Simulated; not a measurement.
Relaxed structure of H2Se on the (100) surface of Mg, one molecule per 31.8 Å² (the molecule's atoms stand last):

```xyz
15
Lattice="6.2975 0.0000 0.0000 0.0000 5.0546 0.0000 0.0000 0.0000 26.5470" Properties=species:S:1:pos:R:3 pbc="T T T"
Mg    3.1488    3.7909    8.0000
Mg    0.0000    3.7909    8.0000
Mg    4.7231    1.2636    8.9090
Mg    1.5744    1.2636    8.9090
Mg    4.7231    3.7909   10.7269
Mg    1.5744    3.7909   10.7269
Mg   -0.0223    1.2763   11.5951
Mg    3.1722    1.2718   11.6004
Mg    0.0081    3.8526   13.4674
Mg    3.1612    3.8508   13.4843
Mg    1.5771    1.3363   14.2609
Mg    4.7294    1.4019   14.3789
Se   -1.3891    0.1254   16.9805
H    -2.8542    0.0190   17.2191
H    -1.4818   -0.9849   15.9206
```

Method: DFT PBE+D3(BJ), scalar-relativistic, plane waves, PAW. Cutoff 420 eV; k points 3×4×1 on the computed 15-atom cell (Γ-centred); Gaussian smearing, width 0.10 eV; no spin polarisation. The cell repeats along c with a dipole correction in the vacuum.

The slab and the molecular layer are also computed alone at these places.

(1) How does the adsorption energy per molecule split into interaction and deformation?

(2) How much charge moves across the plane at z = 15.15 Å, midway between slab and molecule?

(3) How does the density difference (whole less rigid parts, positive where electrons gather), summed over the plane, run along c?

Spin polarisation was left out, and a magnetic state may lie lower.

## Answers

(1) E_ads = -0.484 eV: interaction of the rigid parts -0.497 eV, deformation of the slab +0.023 eV, deformation of the molecule with its lateral interactions -0.010 eV.

(2) About 0.02 electrons a cell move down to the slab; half the integral of |Δρ| is 0.30 e.

(3)
| z (Å) | Δρ (e/Å) |
| --- | --- |
| 6.05 | 0.003 |
| 6.19 | 0.003 |
| 6.49 | 0.004 |
| 6.64 | 0.004 |
| 6.78 | 0.003 |
| 7.08 | 0.001 |
| 7.23 | 0.000 |
| 7.37 | -0.002 |
| 7.67 | -0.005 |
| 7.82 | -0.006 |
| 7.96 | -0.005 |
| 8.26 | -0.003 |
| 8.41 | -0.001 |
| 8.55 | 0.001 |
| 8.85 | 0.003 |
| 9.00 | 0.004 |
| 9.14 | 0.003 |
| 9.44 | -0.001 |
| 9.59 | -0.003 |
| 9.73 | -0.006 |
| 10.03 | -0.009 |
| 10.18 | -0.009 |
| 10.32 | -0.008 |
| 10.62 | -0.002 |
| 10.77 | 0.001 |
| 10.91 | 0.004 |
| 11.21 | 0.010 |
| 11.36 | 0.011 |
| 11.50 | 0.011 |
| 11.80 | 0.005 |
| 11.95 | -0.001 |
| 12.09 | -0.006 |
| 12.39 | -0.014 |
| 12.54 | -0.015 |
| 12.68 | -0.014 |
| 12.98 | -0.006 |
| 13.13 | 0.000 |
| 13.27 | 0.008 |
| 13.57 | 0.019 |
| 13.72 | 0.022 |
| 13.86 | 0.024 |
| 14.16 | 0.022 |
| 14.31 | 0.017 |
| 14.45 | 0.009 |
| 14.75 | -0.003 |
| 14.90 | 0.000 |
| 15.04 | 0.008 |
| 15.34 | 0.027 |
| 15.49 | 0.033 |
| 15.63 | 0.031 |
| 15.93 | 0.011 |
| 16.08 | 0.005 |
| 16.22 | 0.003 |
| 16.52 | -0.007 |
| 16.67 | -0.017 |
| 16.81 | -0.028 |
| 17.11 | -0.038 |
| 17.26 | -0.036 |
| 17.40 | -0.031 |
| 17.70 | -0.021 |
| 17.85 | -0.016 |
| 17.99 | -0.011 |
| 18.29 | -0.004 |
| 18.44 | -0.002 |
| 18.58 | 0.000 |
| 18.88 | 0.001 |
| 19.03 | 0.001 |
| 19.17 | 0.001 |
| 19.47 | 0.001 |
| 19.62 | 0.001 |

Wall time of the runs, where recorded: PBE+D3(BJ) single point (3 runs, 3 to 15 atoms), 2.2 to 9.9 s each; PBE+D3(BJ) cell relaxation (2 atoms), 6.9 s; PBE+D3(BJ) relaxation (5 runs, 3 to 15 atoms), 12 s to 4.4 min each. They ran on 4 threads of various Arm Neoverse and Intel Xeon processors. Launch command of the longest: `dft run input.yaml --threads 4 --pin off --max-ram 12288MiB --backend cpu --events-out ev --progress --plain --runs-dir out`. This isn't a like-for-like benchmark. The hosts were shared with other jobs. The program was a development build.
